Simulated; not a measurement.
A (001) slab of YTiGe (P4/nmm (No. 129)), 10 planes, outer planes Ti (top) and Ge (bottom), with 12 atoms (Y4Ti4Ge4) in a surface cell of A = 16.086 Å², as cut from the bulk:

```
CELL_PARAMETERS angstrom
4.01075 0.00000 0.00000
0.00000 4.01075 0.00000
0.00000 0.00000 28.33620
ATOMIC_POSITIONS crystal
Ge 0.50000 0.00000 0.26468
Y 0.00000 0.50000 0.29160
Y 0.50000 0.00000 0.37545
Ge 0.00000 0.50000 0.40237
Ti 0.00000 0.00000 0.46746
Ti 0.50000 0.50000 0.46746
Ge 0.50000 0.00000 0.53254
Y 0.00000 0.50000 0.55946
Y 0.50000 0.00000 0.64332
Ge 0.00000 0.50000 0.67023
Ti 0.00000 0.00000 0.73532
Ti 0.50000 0.50000 0.73532
```

Level of theory: DFT PBEsol, scalar-relativistic, plane waves, PAW. Settings: cutoff 420 eV, Γ-centred mesh 9×9×1 on the computed 12-atom cell, Gaussian smearing of 0.10 eV; no spin polarisation. The cell repeats along c with a dipole correction in the vacuum.

Against the same 12 atoms in the bulk, the slab as cut lies 4.291 eV higher and the relaxed slab 3.992 eV higher.

Task: Work out the surface energy before and after relaxation.

Result: The slab has two faces, so γ = (E_slab − N·E_bulk)/(2A), the mean of both. As cut: 4.291/(2 × 16.086) = 0.1334 eV/Å², and 1 eV/Å² = 16.02 J/m², so γ = 2.14 J/m². Relaxed: 3.992/(2 × 16.086) = 0.1241 eV/Å² = 1.99 J/m². Relaxation recovers 7 % of the cost of cutting.

Task: What is the ideal work of this cut, per area?

Result: Griffith's ideal work is 2γ: 4.27 J/m² if the new faces stay rigid, 3.98 J/m² if they relax. Other cuts parallel to this plane can cost less. One thickness was run, 10 planes, so γ can still shift with it.

Spin polarisation was left out, and a magnetic state may lie lower.

Wall times, where recorded: PBEsol single point (2 runs, 6 to 12 atoms), 15 to 67 s each on one thread (processor not recorded); PBEsol cell relaxation (6 atoms), 2.4 min on one thread of Arm Neoverse V1; PBEsol relaxation (12 atoms), 7.1 min on one thread (processor not recorded). This isn't a like-for-like benchmark. Some hosts were shared, and the program was a development build.
